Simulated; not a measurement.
**BaTiO3: stiffness from a series of strains**

```
CELL_PARAMETERS angstrom
3.99980 0.00000 0.00000
0.00000 3.99980 0.00000
0.00000 0.00000 4.01800
ATOMIC_POSITIONS crystal
Ba 0.00000 0.00000 0.00000
Ti 0.50000 0.50000 0.48200
O 0.50000 0.50000 0.01600
O 0.50000 0.00000 0.51500
O 0.00000 0.50000 0.51500
```

Atoms are numbered in the order listed.

Conventional cell: a = 4.000 Å, b = 4.000 Å, c = 4.018 Å, α = 90.00°, β = 90.00°, γ = 90.00°. Ba (atom 1) has 12 O at 2.79 to 2.88 Å as nearest neighbours. Ti (atom 2) has 6 O at 1.87 to 2.15 Å as nearest neighbours. Around O (atom 3) lie 2 Ti at 1.87 to 2.15 Å. O (atom 4) is surrounded by 2 Ti at 2.00 Å.

The cell is COD entry 2100858, as deposited and not checked against the literature; nothing was relaxed.

Spin–orbit coupling is left out, though it moves levels of the heavy atoms by tenths of an eV or more.

Theory: DFT, PBE, all-electron LAPW, scalar-relativistic.

Sampling and basis: a Γ-centred 7×7×7 k mesh, Fermi–Dirac smearing of 0.08 eV, basis error target 1 meV/atom, no spin polarisation.

The strain is applied along the Cartesian axes of the cell as listed (the other components stay zero). Fractional coordinates are held (clamped ions).

σ is the change of stress from the unstrained cell, whose pressure is 2.66 GPa (positive in compression); in σ tension is positive, so slopes are stress–strain coefficients at that pressure.

Only quantities that a quadratic follows smoothly over the whole series are listed; rougher ones are left out.

```
εxx = εyy  σzz (GPa)  σxx (GPa)
  -0.0300      -7.43     -14.49
  -0.0200      -4.77      -9.07
   0.0000       0.00       0.00
   0.0100       2.12       3.78
   0.0200       4.08       7.13
   0.0300       5.88      10.08
```

(1) Fit the series and read off the stiffness at zero strain.

(2) One run, at εxx = εyy = -0.0100, is withheld. Predict its row.

Answers

(1) Least-squares fits y = p0 + p1 x + p2 x² to the rows give σzz (GPa): p1 = 222, p2 = -860; σxx (GPa): p1 = 408, p2 = -2400. So C13 + C23 = 222 GPa and C11 + C12 = 408 GPa, for these axes.

(2) The fits give -2.31, -4.34; the run gave -2.29, -4.27.

Timing: 7 timed runs behind this (inputs of 5 atoms) took 31 s to 2.1 min of wall time each (median 34 s), on 2 threads of Arm Neoverse V1 or Intel Xeon 6975P-C (Granite Rapids). Launch command: `dft run input.yaml --threads 2 --pin off --max-ram 6144MiB --backend cpu --events-out ev --progress --plain --runs-dir out`. The hosts were shared with other jobs. The program was a development build.
